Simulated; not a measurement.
Ti (Fm-3m), symmetry broken, then relaxed

Computed with an electronic-structure code, DFT PBEsol, scalar-relativistic, plane waves, PAW. The runs took a 420 eV cutoff, a Γ-centred 12×12×8 mesh and Gaussian smearing (0.15 eV). No spin polarisation. Energies are free energies at this smearing, counted from the undisturbed cell; pressure is positive in compression.

The starting cell (relaxed at this level; this fcc form isn't the usual structure):

```xyz
2
Lattice="0.0000 -2.0279 -2.0279 0.0000 2.0279 -2.0279 4.0558 0.0000 0.0000" Properties=species:S:1:pos:R:3 pbc="T T T"
Ti    2.0279    0.0000   -2.0279
Ti    0.0000    0.0000    0.0000
```

The atoms are displaced (Å, in the unstrained cell):

| atom | ux | uy | uz |
| --- | --- | --- | --- |
| Ti1 | -0.030 | -0.020 | -0.027 |
| Ti2 | 0.030 | 0.020 | 0.027 |

The atoms are then relaxed in that fixed cell.

Question: Does the relaxation return to the undisturbed structure?

Answer: Yes (up to a choice of domain or origin): same space group and volume, and an energy 0.0 meV/atom from it. The disturbance itself cost 7.4 meV/atom. The final space group reads Fm-3m (tolerance 0.05 Å) and the volume changes by 0.00 %.

Final structure:

```
Ti
1.0
     0.00000   -2.02792   -2.02792
     0.00000    2.02792   -2.02792
     4.05584    0.00000    0.00000
Ti
2
Direct
  0.49997 0.50000 0.50001
  0.00003 0.00000 0.99999
```

The relaxation, step by step (energy from the first step):

```csv
step,ΔE (meV/atom),largest force component (eV/Å),pressure (GPa)
1,0.0,0.293,n/a
2,-7.2,0.055,n/a
3,-7.4,0.001,n/a
4,-7.4,0.001,n/a
```

Wall times with 2 atoms in the input, where recorded: PBEsol single point (2 runs), 2.4 to 7.7 s each; PBEsol relaxation, 33 s. They ran on one thread of Intel Xeon Platinum 8559C (Emerald Rapids). Launch command: `dft run input.yaml --threads 1 --pin off --max-ram 2560MiB --backend cpu --events-out ev --progress --plain --runs-dir out`. The times give a sense of scale, and aren't a controlled comparison. The hosts were shared, so the times are rough. The program was a development build.
